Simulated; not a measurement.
Step by step: ThN, relaxation of cell and atoms

Level of theory: DFT, PBE, all-electron LAPW, scalar-relativistic.

Command: `dft run input.yaml --threads 1 --pin off --max-ram 2048MiB --backend cpu --events-out ev --progress --plain --runs-dir out` The run took about 11 s on 1 thread of a shared machine.

```yaml
crystal:
  lattice:
    - [0.0, 2.6058459866, 2.6058459866]
    - [2.6058459866, 0.0, 2.6058459866]
    - [2.6058459866, 2.6058459866, 0.0]
  atoms:
    - { symbol: Th, position: [0.0, 0.0, 0.0] }
    - { symbol: "N", position: [0.5, 0.5, 0.5] }
kpoints:
  mp_grid: { grid: [8, 8, 8] }
scf:
  occupations: { method: fermi_dirac, width: 0.02 }
hamiltonian:
  xc: pbe
  pseudopotentials: { kind: all_electron, lapw: { basis_error: 0.001 } }
output:
  forces: true
  stress: true
relax:
  f_tol: 0.005
  max_steps: 80
  cell: {}
```

No spin–orbit coupling, which matters for the heavy atoms here.

The geometry is COD entry 1537719, unchecked; take it as a test cell. The listed cell was then made from it by scaling, straining or moving an atom.

Each frame lists the cell vectors (Å), then Cartesian positions (Å); symmetry keeps all forces zero. Free energies count from the first step, -720796.0023 eV.

The walk took 5 evaluations in all; steps that aren't listed are left out.

Step 1: E = 0.0 meV, P = -3.65 GPa

```
cell 0.0000 2.6058 2.6058 2.6058 0.0000 2.6058 2.6058 2.6058 0.0000
Th    0.0000    0.0000    0.0000
N     2.6058    2.6058    2.6058
```

Step 2:

```
cell 0.0000 2.5298 2.5298 2.5298 0.0000 2.5298 2.5298 2.5298 0.0000
Th    0.0000    0.0000    0.0000
N     2.5298    2.5298    2.5298
```

(1) Give the energy, pressure of step 2.

(2) How does the relaxation end?

## Answers

(1) E = +82.8 meV, P = 13.78 GPa, step rejected
```
Th    0.0000    0.0000    0.0000
N     2.5298    2.5298    2.5298
```

(2) It converges, with a = 5.174 Å, b = 5.174 Å, c = 5.174 Å, α = 90.00°, β = 90.00°, γ = 90.00° (conventional cell, space group Fm-3m). The last solve (on a basis chosen afresh for the final cell, so its energy is not quite comparable) gives E = -8.7 meV, P = 0.02 GPa:
```
cell 0.0000 2.5872 2.5872 2.5872 0.0000 2.5872 2.5872 2.5872 0.0000
Th    0.0000    0.0000    0.0000
N     2.5872    2.5872    2.5872
```
